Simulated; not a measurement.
# GdPt2Si2 (GdSi2Pt2-type): a single-point run

The task is a single-point run on GdPt2Si2 (GdSi2Pt2-type). The structure is shown as the input types it.

Method: Kohn-Sham DFT, with the functional, basis and potentials that each input names (as first typed).

1 further run of the same task is left out (for a known fault of the program).

### Step 1. The structure to begin with

The structure is tetragonal, space group P4/nmm (No. 129). Conventional cell: a = 4.219 Å, b = 4.219 Å, c = 9.889 Å, α = 90.00°, β = 90.00°, γ = 90.00°. Around Gd (site symmetry 4mm) lie 8 Si at 3.21 to 3.22 Å and 9 Pt at 3.22 to 3.65 Å. Si (site symmetry -4m2) is surrounded by 4 Pt at 2.43 Å and 4 Gd at 3.22 Å. Si (site symmetry 4mm) has 5 Pt at 2.41 to 2.49 Å and 4 Gd at 3.21 Å as nearest neighbours. Pt (site symmetry -4m2) has 4 Si at 2.49 Å as nearest neighbours. Pt (site symmetry 4mm) has 5 Si at 2.41 to 2.43 Å as nearest neighbours.

Coordinates:

```cif
data_structure
_symmetry_space_group_name_H-M 'P4/nmm:1'
_symmetry_Int_Tables_number 129
_cell_length_a 4.2193
_cell_length_b 4.2193
_cell_length_c 9.8893
_cell_angle_alpha 90.000
_cell_angle_beta 90.000
_cell_angle_gamma 90.000
_cell_volume 176.05
loop_
_atom_site_label
_atom_site_type_symbol
_atom_site_symmetry_multiplicity
_atom_site_Wyckoff_symbol
_atom_site_fract_x
_atom_site_fract_y
_atom_site_fract_z
_atom_site_occupancy
Gd1 Gd 2 c 0.00000 0.50000 0.74619 1
Si1 Si 2 b 0.00000 0.00000 0.50000 1
Si2 Si 2 c 0.00000 0.50000 0.13358 1
Pt1 Pt 2 a 0.00000 0.00000 0.00000 1
Pt2 Pt 2 c 0.00000 0.50000 0.37710 1
```

### Step 2. The calculation

input.yaml reads:

```yaml
crystal:
  lattice:
    - [4.2192531146, 0.0, 0.0]
    - [0.0, 4.2192531146, 0.0]
    - [0.0, 0.0, 9.8893267687]
  atoms:
    - { symbol: Gd, position: [0.0, 0.5, 0.746189369], spin: 7.0 }
    - { symbol: Gd, position: [0.5, 0.0, 0.253810631], spin: 7.0 }
    - { symbol: Si, position: [0.0, 0.0, 0.5] }
    - { symbol: Si, position: [0.5, 0.5, 0.5] }
    - { symbol: Si, position: [0.0, 0.5, 0.1335781697] }
    - { symbol: Si, position: [0.5, 0.0, 0.8664218303] }
    - { symbol: Pt, position: [0.0, 0.0, 0.0] }
    - { symbol: Pt, position: [0.5, 0.5, 0.0] }
    - { symbol: Pt, position: [0.0, 0.5, 0.3771033971] }
    - { symbol: Pt, position: [0.5, 0.0, 0.6228966029] }
basis:
  ecutwfc: 420
  ecutrho_ratio: 4
kpoints:
  mp_grid: { grid: [6, 6, 4] }
hamiltonian:
  xc: pbe
  hubbard: { sites: [{ species: Pt, l: d, u_eff: 20.0 }] }
scf:
  occupations: { method: gaussian, width: 0.05 }
  max_iter: 50
output:
  forces: true
  stress: true
magnetization:
  spin_polarized: true
```

On the command line:

```sh
> dft run input.yaml --threads 4 --pin off --max-ram 8192MiB --backend cpu --events-out ev --progress --plain --runs-dir out
```

Q: Will this input give a usable result? If not, why, and what should change?

The program finished normally, with warnings (filled band counts differ across k points). Convergence says nothing about whether the input makes sense.

The suspect setting: hamiltonian.hubbard.sites is [{species: Pt, l: d, u_eff: 20.0}]. The U is far outside the few eV that correlated shells need; it reshapes the shell's occupations.

To check: delete hamiltonian.hubbard.sites.

Timing: of two timed runs behind this (inputs of 10 atoms), the shorter took 19 s of wall time and the longer 75 s, on 4 threads of Arm Neoverse V2. The hosts were shared, so the times are rough. The program was a development build.
